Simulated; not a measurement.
**BeH2O2, one structure, two calculations**

Cell: a structure deposited in the COD whose atoms were relaxed with PBE, the cell held.

```cif
data_structure
_symmetry_space_group_name_H-M 'P 1'
_symmetry_Int_Tables_number 1
_cell_length_a 4.5356
_cell_length_b 4.6317
_cell_length_c 7.0379
_cell_angle_alpha 90.000
_cell_angle_beta 90.000
_cell_angle_gamma 90.000
_cell_volume 147.85
loop_
_atom_site_label
_atom_site_type_symbol
_atom_site_fract_x
_atom_site_fract_y
_atom_site_fract_z
_atom_site_occupancy
Be1 Be 0.04269 0.69228 0.62604 1
Be2 Be 0.45731 0.30772 0.12604 1
Be3 Be 0.54269 0.80772 0.37396 1
Be4 Be 0.95731 0.19228 0.87396 1
H5 H 0.27625 0.08944 0.57873 1
H6 H 0.22375 0.91056 0.07873 1
H7 H 0.77625 0.41056 0.42127 1
H8 H 0.72375 0.58944 0.92127 1
H9 H 0.35264 0.41076 0.78477 1
H10 H 0.14736 0.58924 0.28477 1
H11 H 0.85264 0.08924 0.21523 1
H12 H 0.64736 0.91076 0.71523 1
O13 O 0.17132 0.11458 0.05660 1
O14 O 0.32868 0.88542 0.55660 1
O15 O 0.67132 0.38542 0.94340 1
O16 O 0.82868 0.61458 0.44340 1
O17 O 0.15570 0.39383 0.72573 1
O18 O 0.34430 0.60617 0.22573 1
O19 O 0.65570 0.10617 0.27427 1
O20 O 0.84430 0.89383 0.77427 1
```

Atoms are numbered from 1 in the order listed; like atoms form one site, named after its first atom.

First run. Computed with an electronic-structure code: DFT, PBE, plane waves and PAW, scalar-relativistic, 420 eV cutoff, Γ-centred 5×5×3 k-points, Fermi–Dirac smearing 0.02 eV.

```
site  atom  V_zz (10²¹ V/m²)     η
  Be     1             0.064  0.82
  H5     5              3.39  0.05
  H9     9              3.33  0.05
 O13    13              9.97  0.53
 O17    17              9.86  0.50
```

Second run. The same atoms and settings, except that the functional is r2SCAN and the cutoff is 500 eV.

Problem. What does the second run give?

Solution. 

```csv
site,atom,V_zz,η,change of V_zz
Be,1,0.060,0.80,0.00
H5,5,3.30,0.06,-0.09
H9,9,3.24,0.05,-0.09
O13,13,10.42,0.49,+0.45
O17,17,10.33,0.46,+0.47
```

The largest change of V_zz is on O17, from 9.86 to 10.33. In per cent, |V_zz| changes by -3 on H, +4 to +5 on O (all sites that start above 0.5).

For the second run: The largest force is 0.4 eV/Å, so the atoms aren't at the calculated equilibrium and relaxing them would move these values.

Timing: of two timed runs behind this (inputs of 20 atoms), the shorter took 16 s of wall time and the longer 28 s, on one thread of Intel Xeon 6975P-C (Granite Rapids). Launch command: `dft run input.yaml --threads 1 --pin off --max-ram 2560MiB --backend cpu --events-out ev --progress --plain --runs-dir out`. The hosts were shared, and the program was a development build.
